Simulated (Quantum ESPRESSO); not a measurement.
# InTe (I4/mcm) in Quantum ESPRESSO: notebook

One crystal, InTe, is run at these levels: LDA, PBEsol; tasks: band structure.

Program: Quantum ESPRESSO 7.5. These are calculated values, not measurements. Logs are shortened: lines on timing, memory, paths and dates and some standing lists are left out, and cuts for length are marked.

### 1 The structure

It takes space group I4/mcm (No. 140, tetragonal). Conventional cell: a = 8.618 Å, b = 8.618 Å, c = 7.201 Å, α = 90.00°, β = 90.00°, γ = 90.00°. Around Te (site symmetry m2m) lie 2 In at 2.83 Å. In (site symmetry -42m) has 4 Te at 2.83 Å as nearest neighbours. In (site symmetry 422) has 2 In at 3.60 Å and 8 Te at 3.64 Å as nearest neighbours.

The cell is a database's computed one.

### 2 Band structure, LDA

pw.in reads:

```
&CONTROL
  calculation = 'scf'
  prefix = 'pwscf'
  outdir = './tmp'
  pseudo_dir = './pseudo'
  tprnfor = .true.
  tstress = .true.
  disk_io = 'low'
/
&SYSTEM
  ibrav = 0
  celldm(1) = 8
  nat = 8
  ntyp = 2
  ecutwfc = 56
  ecutrho = 448
  nbnd = 50
  occupations = 'smearing'
  smearing = 'fd'
  degauss = 0.00367493
/
&ELECTRONS
  conv_thr = 1.6d-09
  electron_maxstep = 120
  mixing_beta = 0.5
/
ATOMIC_SPECIES
Te   127.6000 te_lda_v1.uspp.F.UPF
In   114.8180 in_lda_v1.4.uspp.F.UPF
CELL_PARAMETERS alat
 -1.0178123795825   1.0178123795825   0.8505042535411
  1.0178123795825  -1.0178123795825   0.8505042535411
  1.0178123795825   1.0178123795825  -0.8505042535411
ATOMIC_POSITIONS crystal
Te     0.3208237550    0.8208237550    0.1416475100
Te     0.8208237550    0.6791762450    0.5000000000
Te     0.1791762450    0.3208237550    0.5000000000
Te     0.6791762450    0.1791762450    0.8583524900
In     0.7500000000    0.2500000000    0.5000000000
In     0.2500000000    0.7500000000    0.5000000000
In     0.2500000000    0.2500000000    0.0000000000
In     0.7500000000    0.7500000000    0.0000000000
K_POINTS automatic
5 5 5 0 0 0
```

bands.in reads:

```
&CONTROL
  calculation = 'bands'
  prefix = 'pwscf'
  outdir = './tmp'
  pseudo_dir = './pseudo'
  disk_io = 'low'
  verbosity = 'high'
/
&SYSTEM
  ibrav = 0
  celldm(1) = 8
  nat = 8
  ntyp = 2
  ecutwfc = 56
  ecutrho = 448
  nbnd = 50
  occupations = 'smearing'
  smearing = 'fd'
  degauss = 0.00367493
/
&ELECTRONS
  conv_thr = 1d-08
  electron_maxstep = 120
  mixing_beta = 0.5
  diago_full_acc = .true.
  startingwfc = 'random'
/
ATOMIC_SPECIES
Te   127.6000 te_lda_v1.uspp.F.UPF
In   114.8180 in_lda_v1.4.uspp.F.UPF
CELL_PARAMETERS alat
 -1.0178123795825   1.0178123795825   0.8505042535411
  1.0178123795825  -1.0178123795825   0.8505042535411
  1.0178123795825   1.0178123795825  -0.8505042535411
ATOMIC_POSITIONS crystal
Te     0.3208237550    0.8208237550    0.1416475100
Te     0.8208237550    0.6791762450    0.5000000000
Te     0.1791762450    0.3208237550    0.5000000000
Te     0.6791762450    0.1791762450    0.8583524900
In     0.7500000000    0.2500000000    0.5000000000
In     0.2500000000    0.7500000000    0.5000000000
In     0.2500000000    0.2500000000    0.0000000000
In     0.7500000000    0.7500000000    0.0000000000
K_POINTS crystal
60
 0.0000000000  0.0000000000  0.0000000000 1
 0.0000000000  0.0000000000  0.0833333333 1
 0.0000000000  0.0000000000  0.1666666667 1
 0.0000000000  0.0000000000  0.2500000000 1
 0.0000000000  0.0000000000  0.3333333333 1
 0.0000000000  0.0000000000  0.4166666667 1
 0.0000000000  0.0000000000  0.5000000000 1
-0.0833333333  0.0833333333  0.5000000000 1
-0.1666666667  0.1666666667  0.5000000000 1
-0.2500000000  0.2500000000  0.5000000000 1
-0.3333333333  0.3333333333  0.5000000000 1
-0.4166666667  0.4166666667  0.5000000000 1
-0.5000000000  0.5000000000  0.5000000000 1
-0.4444444444  0.4444444444  0.4444444444 1
-0.3888888889  0.3888888889  0.3888888889 1
-0.3333333333  0.3333333333  0.3333333333 1
-0.2777777778  0.2777777778  0.2777777778 1
-0.2222222222  0.2222222222  0.2222222222 1
-0.1666666667  0.1666666667  0.1666666667 1
-0.1111111111  0.1111111111  0.1111111111 1
-0.0555555556  0.0555555556  0.0555555556 1
 0.0000000000  0.0000000000  0.0000000000 1
 0.0424565144  0.0424565144 -0.0424565144 1
 0.0849130288  0.0849130288 -0.0849130288 1
 0.1273695432  0.1273695432 -0.1273695432 1
 0.1698260576  0.1698260576 -0.1698260576 1
 0.2122825720  0.2122825720 -0.2122825720 1
 0.2547390864  0.2547390864 -0.2547390864 1
 0.2971956008  0.2971956008 -0.2971956008 1
 0.3396521151  0.3396521151 -0.3396521151 1
 0.3821086295  0.3821086295 -0.3821086295 1
 0.4245651439  0.4245651439 -0.4245651439 1
 0.4027445009  0.4027445009 -0.3402445009 1
 0.3809238579  0.3809238579 -0.2559238579 1
 0.3591032150  0.3591032150 -0.1716032150 1
 0.3372825720  0.3372825720 -0.0872825720 1
 0.3154619290  0.3154619290 -0.0029619290 1
 0.2936412860  0.2936412860  0.0813587140 1
 0.2718206430  0.2718206430  0.1656793570 1
 0.2500000000  0.2500000000  0.2500000000 1
 0.1875000000  0.3125000000  0.1875000000 1
 0.1250000000  0.3750000000  0.1250000000 1
 0.0625000000  0.4375000000  0.0625000000 1
 0.0000000000  0.5000000000  0.0000000000 1
-0.0606521634  0.5107764080  0.0606521634 1
-0.1213043268  0.5215528160  0.1213043268 1
-0.1819564903  0.5323292240  0.1819564903 1
-0.2426086537  0.5431056320  0.2426086537 1
-0.3032608171  0.5538820400  0.3032608171 1
-0.3639129805  0.5646584481  0.3639129805 1
-0.4245651439  0.5754348561  0.4245651439 1
-0.5000000000  0.5000000000  0.5000000000 1
 0.0000000000  0.0000000000  0.5000000000 1
 0.0357142857  0.0357142857  0.4642857143 1
 0.0714285714  0.0714285714  0.4285714286 1
 0.1071428571  0.1071428571  0.3928571429 1
 0.1428571429  0.1428571429  0.3571428571 1
 0.1785714286  0.1785714286  0.3214285714 1
 0.2142857143  0.2142857143  0.2857142857 1
 0.2500000000  0.2500000000  0.2500000000 1
```

Potentials or basis: GBRV 1.5 LDA.

Command:

```sh
OMP_NUM_THREADS=1 mpirun -n 2 pw.x -nk 2 -in pw.in > pw.out
OMP_NUM_THREADS=1 mpirun -n 2 pw.x -nk 2 -in bands.in > bands.out
```

pw.out:

```text
This program is part of the open-source Quantum ESPRESSO suite
     for quantum simulation of materials; please cite
[... 13 lines left out ...]
     --------------------
     sticks:   dense  smooth     PW     G-vecs:    dense   smooth      PW
     Sum        5577    2783    761               288729   102249   14769

     Using Slab Decomposition

     bravais-lattice index     =            0
     lattice parameter (alat)  =       8.0000  a.u.
     unit-cell volume          =    1804.4377 (a.u.)^3
     number of atoms/cell      =            8
     number of atomic types    =            2
     number of electrons       =        76.00
     number of Kohn-Sham states=           50
     kinetic-energy cutoff     =      56.0000  Ry
     charge density cutoff     =     448.0000  Ry
     scf convergence threshold =      1.6E-09
     mixing beta               =       0.5000
     number of iterations used =            8  plain     mixing
     Exchange-correlation=  SLA  PZ   NOGX NOGC
                           (   1   1   0   0   0   0   0)

     celldm(1)=   8.000000  celldm(2)=   0.000000  celldm(3)=   0.000000
     celldm(4)=   0.000000  celldm(5)=   0.000000  celldm(6)=   0.000000

     crystal axes: (cart. coord. in units of alat)
               a(1) = (  -1.017812   1.017812   0.850504 )
               a(2) = (   1.017812  -1.017812   0.850504 )
               a(3) = (   1.017812   1.017812  -0.850504 )

     reciprocal axes: (cart. coord. in units 2 pi/alat)
               b(1) = ( -0.000000  0.491250  0.587887 )
               b(2) = (  0.491250 -0.000000  0.587887 )
               b(3) = (  0.491250  0.491250  0.000000 )

     PseudoPot. # 1 for Te read from file:
     te_lda_v1.uspp.F.UPF
     Pseudo is Ultrasoft + core correction, Zval =  6.0
     Generated by new atomic code, or converted to UPF format
     Using radial grid of  891 points,  5 beta functions with:
                l(1) =   0
                l(2) =   0
                l(3) =   1
                l(4) =   1
                l(5) =   2
     Q(r) pseudized with  6 coefficients,  rinner =    1.800   1.800   1.800
                                                       1.800   1.800

     PseudoPot. # 2 for In read from file:
     in_lda_v1.4.uspp.F.UPF
     Pseudo is Ultrasoft + core correction, Zval = 13.0
     Generated by new atomic code, or converted to UPF format
     Using radial grid of  889 points,  6 beta functions with:
                l(1) =   0
                l(2) =   0
                l(3) =   1
                l(4) =   1
                l(5) =   2
                l(6) =   2
     Q(r) pseudized with  6 coefficients,  rinner =    1.400   1.400   1.400
                                                       1.400   1.400

     atomic species   valence    mass     pseudopotential
     Te                6.00   127.60000     Te( 1.00)
     In               13.00   114.81800     In( 1.00)

     16 Sym. Ops., with inversion, found ( 8 have fractional translation)

   Cartesian axes

     site n.     atom                  positions (alat units)
         1        Te     tau(   1) = (   0.6530768  -0.3647356   0.8505043  )
         2        Te     tau(   2) = (   0.3647356   0.6530768   0.8505043  )
         3        Te     tau(   3) = (   0.6530768   0.3647356   0.0000000  )
         4        Te     tau(   4) = (   0.3647356   1.3825480  -0.0000000  )
         5        In     tau(   5) = (  -0.0000000   1.0178124   0.4252521  )
         6        In     tau(   6) = (   1.0178124  -0.0000000   0.4252521  )
         7        In     tau(   7) = (   0.0000000   0.0000000   0.4252521  )
         8        In     tau(   8) = (  -0.0000000  -0.0000000   1.2757564  )

     number of k points=    18  Fermi-Dirac smearing, width (Ry)=  0.0037
                       cart. coord. in units 2pi/alat
        k(    1) = (   0.0000000   0.0000000   0.0000000), wk =   0.0160000
        k(    2) = (   0.0982499   0.0982499   0.0000000), wk =   0.0640000
        k(    3) = (   0.1964999   0.1964999   0.0000000), wk =   0.0640000
        k(    4) = (   0.0982499  -0.0000000   0.1175773), wk =   0.1280000
        k(    5) = (   0.1964999   0.0982499   0.1175773), wk =   0.2560000
        k(    6) = (   0.2947498   0.1964999   0.1175773), wk =   0.1280000
[... 10 lines left out ...]
        k(   17) = (  -0.0000000  -0.0000000   0.4703092), wk =   0.0320000
        k(   18) = (   0.0000000   0.3929997  -0.0000000), wk =   0.0640000

     Dense  grid:   288729 G-vectors     FFT dimensions: (  96,  96,  96)

     Smooth grid:   102249 G-vectors     FFT dimensions: (  64,  64,  64)

     Initial potential from superposition of free atoms

     starting charge      69.9993, renormalised to      76.0000
     Starting wfcs are   52 randomized atomic wfcs

     Self-consistent Calculation

     iteration #  1     ecut=    56.00 Ry     beta= 0.50
     Davidson diagonalization with overlap
     ethr =  1.00E-02,  avg # of iterations =  3.3

     total energy              =    -636.12428590 Ry
     estimated scf accuracy    <       7.71675612 Ry
[... 57 lines left out ...]
     iteration # 10     ecut=    56.00 Ry     beta= 0.50
     Davidson diagonalization with overlap
     ethr =  2.56E-11,  avg # of iterations =  2.0

     End of self-consistent calculation

          k = 0.0000 0.0000 0.0000 ( 12721 PWs)   bands (ev):

    -8.6708  -8.6708  -8.6073  -8.5883  -8.5150  -8.5033  -8.5033  -8.4751
    -8.4622  -8.4031  -8.1438  -8.0828  -8.0828  -8.0528  -8.0402  -8.0367
    -8.0347  -8.0161  -8.0161  -7.9777  -5.7707  -4.5677  -4.2307  -4.2307
     0.4567   0.7594   2.0004   2.2159   2.4467   2.4467   2.6316   2.6316
     2.6827   3.1941   4.8266   4.8266   5.2065   5.2929   7.6116   8.3964
     8.7051   9.1939   9.1939   9.9156   9.9156  10.8187  10.8187  10.8841
    10.9621  10.9621
[... 93 lines left out ...]
    -8.6435  -8.6435  -8.5686  -8.5544  -8.5319  -8.5319  -8.5186  -8.4707
    -8.4695  -8.4667  -8.0872  -8.0603  -8.0603  -8.0486  -8.0400  -8.0383
    -8.0380  -8.0380  -8.0375  -8.0348  -5.4506  -4.7353  -4.4120  -4.4120
     0.2491   0.8626   1.1130   1.7391   2.2456   2.2456   3.6510   3.9756
     3.9756   4.3307   4.8310   4.8310   5.2247   5.2497   6.9506   8.0587
     8.3206   8.3206   8.8211   8.8508   8.8508   9.9235  10.0988  10.5264
    10.5264  10.7332

          k =-0.0000-0.0982 0.3527 ( 12782 PWs)   bands (ev):

    -8.6419  -8.6418  -8.5593  -8.5586  -8.5325  -8.5325  -8.5204  -8.4705
    -8.4698  -8.4667  -8.0859  -8.0580  -8.0578  -8.0452  -8.0434  -8.0405
    -8.0397  -8.0395  -8.0362  -8.0357  -5.0753  -4.9703  -4.5556  -4.5271
     0.2903   0.6281   0.7867   1.4156   2.7246   2.9333   3.8709   4.2464
     4.5939   4.6229   4.7454   4.7860   5.1467   5.7351   6.8659   7.0474
     7.7766   7.8926   8.5353   8.9494   9.1741   9.2770   9.4503  10.2366
    10.2556  10.3858

          k = 0.0000 0.2947-0.1176 ( 12780 PWs)   bands (ev):

    -8.6596  -8.6591  -8.5897  -8.5739  -8.5220  -8.5134  -8.5133  -8.4733
    -8.4632  -8.4218  -8.1273  -8.0750  -8.0745  -8.0475  -8.0440  -8.0391
    -8.0347  -8.0228  -8.0227  -7.9947  -5.3343  -4.7272  -4.5491  -4.4669
     0.3035   0.3407   0.8282   1.7074   3.1783   3.2361   3.8449   3.8615
     4.0314   4.3107   4.3351   4.9111   5.0048   5.4823   7.1693   7.2490
     7.7880   8.3003   8.4537   8.9480   9.3192   9.3982   9.5766  10.1202
    10.2687  10.9563

          k =-0.3930-0.0982-0.1176 ( 12788 PWs)   bands (ev):

    -8.6593  -8.6582  -8.5898  -8.5717  -8.5228  -8.5136  -8.5134  -8.4735
    -8.4634  -8.4220  -8.1270  -8.0749  -8.0730  -8.0462  -8.0452  -8.0394
    -8.0342  -8.0231  -8.0227  -7.9949  -5.1856  -4.7288  -4.7127  -4.4982
     0.2631   0.3792   0.4855   1.9047   3.2948   3.3808   3.7662   4.1105
     4.1624   4.6083   4.6666   4.7258   4.8931   5.8663   6.8105   7.3233
     7.7762   7.8156   8.0152   9.0393   9.2273   9.2368   9.5501  10.0032
    10.0369  10.7009
[... 13 lines left out ...]
    -8.6690  -8.6672  -8.6073  -8.5792  -8.5174  -8.5036  -8.5034  -8.4743
    -8.4618  -8.4032  -8.1430  -8.0826  -8.0794  -8.0488  -8.0446  -8.0381
    -8.0342  -8.0165  -8.0162  -7.9789  -5.4019  -4.7355  -4.5430  -4.3629
     0.1920   0.3883   0.7989   2.1532   2.5865   3.3467   3.5012   3.8359
     4.3188   4.3745   4.5709   4.7843   4.9428   5.5337   6.7882   6.9385
     8.0316   8.1780   8.2953   9.0037   9.5122   9.7177  10.1215  10.1368
    10.5145  10.7324

          k =-0.0000-0.0000 0.4703 ( 12796 PWs)   bands (ev):

    -8.6582  -8.6582  -8.5899  -8.5695  -8.5236  -8.5136  -8.5136  -8.4739
    -8.4638  -8.4223  -8.1267  -8.0730  -8.0730  -8.0464  -8.0447  -8.0397
    -8.0335  -8.0230  -8.0230  -7.9950  -5.0039  -4.7675  -4.6954  -4.6954
     0.1883   0.1988   0.4104   2.2952   3.2112   3.2112   3.9852   4.0383
     4.6416   4.6416   4.7812   4.7812   5.3081   6.2548   6.3098   7.4007
     7.4007   7.7613   7.9427   9.0056   9.0056   9.0348   9.7807   9.7807
    10.2499  10.2499

          k = 0.0000 0.3930-0.0000 ( 12814 PWs)   bands (ev):

    -8.6672  -8.6670  -8.6074  -8.5752  -8.5185  -8.5037  -8.5036  -8.4749
    -8.4624  -8.4037  -8.1426  -8.0796  -8.0794  -8.0465  -8.0464  -8.0385
    -8.0332  -8.0164  -8.0164  -7.9792  -5.1863  -4.7297  -4.6290  -4.5772
    -0.0320   0.1713   0.5551   2.8965   2.9399   3.4642   3.9783   4.1721
     4.2911   4.3899   4.4920   4.5176   5.0956   5.9994   6.5239   7.0314
     8.1322   8.3047   8.3539   8.5593   8.6373   9.0749   9.5600   9.8208
    10.1510  10.8072

     the Fermi energy is     6.2745 ev

!    total energy              =    -638.74627916 Ry
     estimated scf accuracy    <          6.2E-10 Ry
     smearing contrib. (-TS)   =      -0.00021482 Ry
     internal energy E=F+TS    =    -638.74606434 Ry

     The total energy is F=E-TS. E is the sum of the following terms:
     one-electron contribution =    -244.18848073 Ry
     hartree contribution      =     169.86252784 Ry
     xc contribution           =    -206.13116407 Ry
     ewald contribution        =    -358.28894738 Ry

     convergence has been achieved in  10 iterations

     Forces acting on atoms (cartesian axes, Ry/au):

     atom    1 type  1   force =     0.00020660    0.00020660    0.00000000
     atom    2 type  1   force =    -0.00020660    0.00020660   -0.00000000
     atom    3 type  1   force =     0.00020660   -0.00020660    0.00000000
     atom    4 type  1   force =    -0.00020660   -0.00020660    0.00000000
     atom    5 type  2   force =    -0.00000000    0.00000000    0.00000000
     atom    6 type  2   force =    -0.00000000    0.00000000   -0.00000000
     atom    7 type  2   force =    -0.00000000    0.00000000    0.00000000
     atom    8 type  2   force =     0.00000000   -0.00000000    0.00000000

     Total force =     0.000584     Total SCF correction =     0.000021

     Computing stress (Cartesian axis) and pressure

          total   stress  (Ry/bohr**3)                   (kbar)     P=      -29.04
  -0.00018989   0.00000000   0.00000000          -27.93        0.00        0.00
   0.00000000  -0.00018989   0.00000000            0.00      -27.93        0.00
   0.00000000   0.00000000  -0.00021243            0.00        0.00      -31.25

=------------------------------------------------------------------------------=
   JOB DONE.
=------------------------------------------------------------------------------=
```

Wall time 12 min (2 MPI ranks of Intel Xeon Platinum 8259CL at 2.50GHz (Skylake/Cascade Lake), shared host); peak memory 1.5 GiB.

What came out:

```yaml
Free_energy: -8690.5859 eV
Pressure: -2.9 GPa
Largest_force: 0.008 eV/Å
Band_gap_along_the_path: none (metal or under the smearing width)
```

Forces in eV/Å, atoms in the order of the input:
```
Te   0.005  0.005  0.000
Te  -0.005  0.005  0.000
Te   0.005 -0.005  0.000
Te  -0.005 -0.005  0.000
In   0.000  0.000  0.000
In   0.000  0.000  0.000
In   0.000  0.000  0.000
In   0.000  0.000  0.000
```

Levels at the corners of the path, in eV from the Fermi level:
```csv
point,band 34,band 35,band 36,band 37,band 38,band 39,band 40,band 41,band 42,band 43
Γ,-3.08,-1.45,-1.45,-1.07,-0.98,1.34,2.12,2.43,2.92,2.92
X,-1.94,-1.89,-1.42,-1.39,-0.87,0.77,1.00,1.35,1.52,1.67
M,-2.11,-1.63,-1.63,-0.96,0.03,0.03,1.11,1.90,1.90,1.95
Γ,-3.08,-1.45,-1.45,-1.07,-0.98,1.34,2.12,2.43,2.92,2.92
Z,-1.70,-1.57,-1.57,-0.96,0.00,0.01,1.28,1.28,1.45,1.79
P,-2.35,-1.77,-1.77,-1.07,-1.07,0.82,0.82,2.59,2.59,2.91
N,-2.03,-1.51,-1.51,-1.15,-1.15,0.89,0.89,1.99,1.99,2.34
Z1,-1.70,-1.57,-1.57,-0.96,0.00,0.01,1.28,1.28,1.45,1.79
M,-2.11,-1.63,-1.63,-0.96,0.03,0.03,1.11,1.90,1.90,1.95
X,-1.94,-1.89,-1.42,-1.39,-0.87,0.77,1.00,1.35,1.52,1.67
P,-2.35,-1.77,-1.77,-1.07,-1.07,0.82,0.82,2.59,2.59,2.91
```

Caveat: spin-orbit coupling is left out, which moves the levels of the heavy elements.

[end of part 1 of 2]
